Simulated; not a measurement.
## What strain does to Rb2O (R-3m)

A 3-atom cell of Rb2O (R-3m) from a materials database, relaxed with r2SCAN. It is trigonal, R-3m (No. 166); conventional cell a = 4.766 Å, c = 11.715 Å, 25.61 Å³ an atom. Rb is surrounded by 4 O at 2.92–2.93 Å; O is surrounded by 8 Rb at 2.92–2.93 Å.

The axes x, y and z are those of this cell:
```yaml
crystal:
  lattice:
    - [2.38302, 1.37584, 3.90512]
    - [-2.38302, 1.37584, 3.90512]
    - [0.00000, -2.75168, 3.90512]
  atoms:
    - { symbol: Rb, position: [0.24996, 0.24996, 0.24996] }
    - { symbol: Rb, position: [0.75004, 0.75004, 0.75004] }
    - { symbol: O, position: [0.00000, 0.00000, 0.00000] }
```

Unstrained: PBE gives an indirect gap of 1.488 eV, from F to Γ; the least direct gap is 2.148 eV at Γ. r2SCAN gives an indirect gap of 1.823 eV, from F to Γ; the least direct gap is 2.476 eV at Γ. The HSE06 gap is indirect, 2.683 eV (F to Γ), below the direct gap of 3.357 eV at Γ. Meshes: PBE 6×6×6, r2SCAN 6×6×6, HSE06 4×4×4. Strains are changes of length per length, and xy shears are angles. After each strain the atoms were relaxed again with r2SCAN within the symmetry that the strain leaves, so tilts or polar shifts that break it weren't tested; points keep the names that they have in the unstrained zone. No spin polarisation and no zero-point or thermal motion.

Changes of the least gap in eV (an overlap counts as a negative gap):
```
                                                       strain  volume change (%)  space group     PBE  r2SCAN   HSE06  energy rise, r2SCAN (meV/atom)
                                     uniaxial +3.95 % along z               +4.0         R-3m  -0.126  -0.127  -0.152                             3.9
                            isotropic +5.93 % on every length              +18.9         R-3m  -0.496  -0.503  -0.592                            57.2
epitaxial +1.84 % in the xy plane, free normal strain -2.60 %               +1.0         R-3m  -0.033  -0.033  -0.044                             1.1
                 xy shear, engineering strain (angle) -2.26 %                0.0          P-1  -0.008  -0.008  -0.009                             0.5
```

Uniaxial +3.95 % along z, other directions held. HSE06: the gap goes from 2.683 to 2.531 eV (-0.152 eV). Stress change with r2SCAN, compression positive: xx -0.88, yy -0.88, zz -1.11 GPa.

Isotropic +5.93 % on every length. HSE06: the gap goes from 2.683 to 2.091 eV (-0.592 eV). Stress change with r2SCAN, compression positive: xx -3.25, yy -3.25, zz -3.22 GPa. For HSE06, dE_g/d ln V = -3.4 eV over this step.

Epitaxial +1.84 % in the xy plane, free normal strain -2.60 %. HSE06: the gap goes from 2.683 to 2.639 eV (-0.044 eV). Stress change with r2SCAN, compression positive: xx -0.41, yy -0.41, zz +0.06 GPa.

Xy shear, engineering strain (angle) -2.26 %. HSE06: the gap goes from 2.683 to 2.674 eV (-0.009 eV). Stress change with r2SCAN, compression positive: xx +0.01, yy 0.00, zz +0.01, xy +0.27, xz -0.23 GPa.

The meshes of the hybrids are coarse, so their gaps aren't converged to the digits shown.

Wall times with 3 atoms in the input: PBE single point (5 runs), 2.4 to 4.3 s each; r2SCAN single point (5 runs), 4.6 to 8.8 s each; HSE06 single point (5 runs), 54 to 87 s each. They ran on 4 threads of AMD EPYC (Zen 3). Launch command: `dft run input.yaml --threads 4 --pin off --max-ram 4608MiB --backend cpu --events-out ev --progress --plain --runs-dir out`. The times give a sense of scale, and aren't a controlled comparison. The hosts were shared, so the times are rough. The program was a development build.
